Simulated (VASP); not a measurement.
## MgZnO2: single point with PBE

The system is MgZnO2.

```
Mg Zn O
1.0
     1.52084    0.87806    4.93499
    -1.52084    0.87806    4.93499
     0.00000   -1.75611    4.93499
Mg Zn O
1 1 2
Direct
  0.00000 0.00000 0.00000
  0.50000 0.50000 0.50000
  0.25257 0.25257 0.25257
  0.74743 0.74743 0.74743
```

The cell comes from a database or a generator and needn't be the stable form of this composition.

```json
{"Program": "VASP 6.6.1", "Task": "single point", "Functional": "PBE", "Potentials or basis": "VASP PAW PBE potentials, release 64 (Mg, Zn, O)", "Cutoff": "520 eV", "k mesh": "8 × 8 × 8", "Occupations": "fermi-dirac, width 0.02 eV", "Spin": "no spin polarisation"}
```

```yaml
Pressure: 0.1 GPa
Largest_force: 0.070 eV/Å
Band_gap_on_the_k_mesh: 2.40 eV, indirect (least direct gap 2.71 eV)
```

Forces on the atoms (eV/Å):
```
Mg   0.000  0.000  0.000
Zn   0.000  0.000  0.000
O    0.000  0.000  0.070
O    0.000  0.000 -0.070
```

Levels at points of the mesh, in eV from the valence-band top:
| k point | band 9 | band 10 | band 11 | band 12 | band 13 | band 14 | band 15 | band 16 | band 17 | band 18 |
| --- | --- | --- | --- | --- | --- | --- | --- | --- | --- | --- |
| (0.00, 0.00, 0.00) | -0.64 | -0.64 | -0.62 | -0.32 | -0.32 | 2.40 | 6.46 | 11.00 | 14.01 | 14.01 |
| (0.50, 0.00, 0.00) | -3.09 | -2.56 | -1.63 | -1.18 | -0.62 | 6.90 | 8.01 | 10.53 | 10.64 | 11.42 |
| (0.50, 0.50, 0.00) | -3.41 | -1.99 | -1.95 | -0.23 | -0.14 | 6.06 | 6.43 | 10.10 | 11.41 | 11.41 |
| (0.50, 0.50, 0.50) | -3.02 | -0.99 | -0.99 | 0.00 | 0.00 | 4.72 | 5.66 | 12.03 | 12.29 | 14.45 |

Wall time 53 s on 1 thread of Intel(R) Xeon(R) 6975P-C (Granite Rapids) (shared host), peak memory 0.27 GiB.

A k mesh can miss the band edges. PBE gaps usually lie below the measured ones, often by a third to a half.
